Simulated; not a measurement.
**ZnH4N2O8: O-17 NMR of the central transition**

Cell: a structure deposited in the COD whose atoms were relaxed with PBE, the cell held.

Space group P2_1/c (No. 14); a = 5.7540, b = 5.9780, c = 8.5570 Å, β = 91.03°.

| site | Wyckoff | site symmetry | x | y | z |
| --- | --- | --- | --- | --- | --- |
| Zn | 2d | -1 | 0.5000 | 0.0000 | 0.5000 |
| H3 | 4e | 1 | 0.6849 | 0.3282 | 0.3873 |
| H7 | 4e | 1 | 0.9014 | 0.2167 | 0.4693 |
| N | 4e | 1 | 0.2477 | 0.3449 | 0.2972 |
| O15 | 4e | 1 | 0.0708 | 0.4184 | 0.2346 |
| O19 | 4e | 1 | 0.4495 | 0.3784 | 0.2409 |
| O23 | 4e | 1 | 0.2347 | 0.2302 | 0.4237 |
| O27 | 4e | 1 | 0.7370 | 0.2548 | 0.4850 |

One atom of each set is listed.

Computed with an electronic-structure code: DFT, PBE, plane waves and PAW, scalar-relativistic, 420 eV cutoff, Γ-centred 4×4×3 k-points, Fermi–Dirac smearing 0.02 eV.

O-17 has I = 5/2 and Q = -25.58 mb (Pyykkö 2018); at 23.5 T its Larmor frequency is ν₀ = 135.7 MHz. Only the quadrupole interaction is simulated: positions count from each site's isotropic chemical shift, and shift anisotropy, dipolar and J coupling are left out.

Question: Simulate the second-order pattern (static powder, Gaussian broadening 3 kHz) of site O19 (1 N at 1.28 Å, 1 Zn at 2.21 Å; also 1 H at 1.85 Å, 1 Zn at 3.18 Å).

Answer: The calculation gives C_Q = -13.3 MHz and η = 0.49, so ν_Q = 2.00 MHz and the centre of gravity lies at -62.4 ppm (-8.47 kHz).

(offset (kHz), height): (-42.63, 0), (-40.49, 6), (-38.36, 28), (-36.22, 42), (-34.09, 44), (-31.95, 46), (-29.82, 48), (-27.68, 51), (-25.55, 54), (-23.41, 57), (-21.28, 61), (-19.14, 67), (-17.01, 76), (-14.87, 92), (-12.74, 100), (-10.60, 86), (-8.47, 76), (-6.33, 72), (-4.20, 70), (-2.06, 70), (0.07, 68), (2.21, 62), (4.34, 63), (6.48, 74), (8.61, 97), (10.75, 87), (12.88, 55), (15.02, 45), (17.15, 40), (19.29, 26), (21.42, 5), (23.56, 0)

At O19 V_zz points along the shorter of its two bonds, to N (within 2°).

Cost: the run behind this (30 atoms in its input) took 2.1 min on 4 threads of Arm Neoverse V1, with a peak memory of 1.2 GiB. The command was `dft run input.yaml --threads 4 --pin off --max-ram 8192MiB --backend cpu --events-out ev --progress --plain --runs-dir out`. The host was shared with other jobs. The program was a development build.
